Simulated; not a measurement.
**KB3O5 — ¹¹B NMR of the central transition**

Cell: a computed structure from the Materials Project (it need not be an observed phase), atoms as given.

```cif
data_KB3O5
_symmetry_space_group_name_H-M 'C2/c'
_symmetry_Int_Tables_number 15
_cell_length_a 9.7021
_cell_length_b 8.8502
_cell_length_c 9.1909
_cell_angle_alpha 90.000
_cell_angle_beta 104.150
_cell_angle_gamma 90.000
loop_
_atom_site_label
_atom_site_type_symbol
_atom_site_symmetry_multiplicity
_atom_site_Wyckoff_symbol
_atom_site_fract_x
_atom_site_fract_y
_atom_site_fract_z
K K 8 f 0.4218 0.8380 0.0587
B5 B 8 f 0.7920 0.0015 0.2603
B9 B 8 f 0.6737 0.2423 0.3179
B13 B 8 f 0.0763 0.9582 0.4358
O17 O 8 f 0.9186 0.0137 0.3992
O21 O 8 f 0.8341 0.0524 0.1270
O25 O 8 f 0.2524 0.8405 0.2534
O29 O 8 f 0.6759 0.0882 0.2950
O33 O 8 f 0.5870 0.2978 0.4054
```

One atom of each set is listed; the run and its k-mesh use a cell of 36 atoms with edges of 6.57, 6.57, 9.19 Å.

Level of theory: DFT, PBE, plane waves and PAW, scalar-relativistic, 420 eV cutoff, Γ-centred 4×4×3 k-points, Fermi–Dirac smearing 0.02 eV.

¹¹B has I = 3/2 and Q = 40.59 mb (Pyykkö 2018); at 11.7 T its Larmor frequency is ν₀ = 159.9 MHz. Only the quadrupole interaction is simulated: positions count from each site's isotropic chemical shift, and J coupling is left out, as are shift anisotropy and dipolar coupling, which fast spinning averages.

Problem. Simulate the second-order pattern (fast magic-angle spinning, Gaussian broadening 0.1 kHz) of site B9 (3 O at 1.38–1.39 Å).

Solution. The calculation gives C_Q = 2.37 MHz and η = 0.11, so ν_Q = 1.19 MHz and the centre of gravity lies at -5.53 ppm (-0.884 kHz).

(offset (kHz), height): (-2.306, 0), (-2.250, 1), (-2.194, 4), (-2.138, 6), (-2.082, 6), (-2.026, 6), (-1.970, 7), (-1.914, 7), (-1.858, 7), (-1.802, 7), (-1.746, 7), (-1.690, 7), (-1.634, 8), (-1.578, 8), (-1.523, 10), (-1.467, 24), (-1.411, 53), (-1.355, 79), (-1.299, 82), (-1.243, 67), (-1.187, 57), (-1.131, 52), (-1.075, 49), (-1.019, 47), (-0.963, 46), (-0.907, 46), (-0.851, 46), (-0.795, 47), (-0.739, 48), (-0.683, 50), (-0.627, 53), (-0.571, 58), (-0.515, 66), (-0.459, 81), (-0.403, 100), (-0.347, 95), (-0.291, 67), (-0.235, 28), (-0.179, 4), (-0.123, 0)

At B9 V_zz stands upright on the plane through its three neighbours (within 3°).

The run behind this (36 atoms in its input) needed 1.7 min of wall time on one thread of Arm Neoverse V2. Launch command: `dft run input.yaml --threads 1 --pin off --max-ram 2560MiB --backend cpu --events-out ev --progress --plain --runs-dir out`. The host was shared with other jobs. The program was a development build.
